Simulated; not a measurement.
Crystal: BaVO3.

```
Ba V O
1.0
     3.98249    0.00000    0.00000
     0.00000    3.98249    0.00000
     0.00000    0.00000    3.98249
Ba V O
1 1 3
Direct
  0.00000 0.00000 0.00000
  0.50000 0.50000 0.50000
  0.50000 0.50000 0.00000
  0.00000 0.50000 0.50000
  0.50000 0.00000 0.50000
```

The cell comes from a database or a generator and needn't be the stable form of this composition.

```yaml
Program: an electronic-structure code
Task: single point
Functional: PBE
Potentials_or_basis: built-in PAW
Cutoff: "420 eV (not typed: the program's choice for these potentials)"
k_mesh: 7 × 7 × 7
Occupations: fermi-dirac, width 0.05 eV
Spin: collinear spin, ferromagnetic start
Starting_moments: "[0.0, 2.0, 0.0, 0.0, 0.0] μB"
```

On this cell: pressure -4.3 GPa; largest force zero by symmetry; net moment 0.00 μB per cell; band gap on the k mesh none (metal or under the smearing width).

The same run follows on a disturbed copy (atoms moved at random, drawn with an rms of 0.05 Å):

```
CELL_PARAMETERS angstrom
3.98249 0.00000 0.00000
0.00000 3.98249 0.00000
0.00000 0.00000 3.98249
ATOMIC_POSITIONS crystal
Ba 0.99520 0.99685 0.01015
V 0.50748 0.49699 0.50017
O 0.50145 0.49226 0.99272
O 0.99745 0.49350 0.48084
O 0.50370 0.99526 0.49018
```

Task: What does the disturbed cell give?

Result: The energy (extrapolated to zero smearing) moves by +7.1 meV/atom; pressure -3.9 GPa; largest force 0.547 eV/Å; net moment 0.00 μB per cell; band gap on the k mesh none (metal or under the smearing width).

Forces on the atoms (eV/Å):
```
Ba   0.209 -0.040 -0.390
V   -0.109 -0.082 -0.156
O   -0.014  0.124 -0.264
O   -0.009  0.091  0.539
O   -0.077 -0.093  0.272
```

Stress tensor (GPa, compression positive):
```
-3.81  0.01 -0.03
 0.01 -3.89  0.07
-0.03  0.07 -3.94
```

Caveats: semilocal functionals often make such compounds metallic where correlation or magnetic order opens a gap, which also shifts bond lengths; the starting moments weren't kept.

Cost: of two timed runs behind this (PBE single point; inputs of 5 atoms), the shorter took 5.3 s of wall time and the longer 1.8 min, on 2 threads of Intel Xeon at 2.7 GHz. Launch command: `dft run input.yaml --threads 2 --pin off --max-ram 5120MiB --backend cpu --events-out ev --progress --plain --runs-dir out`. The hosts were shared with other jobs. The program was a development build.
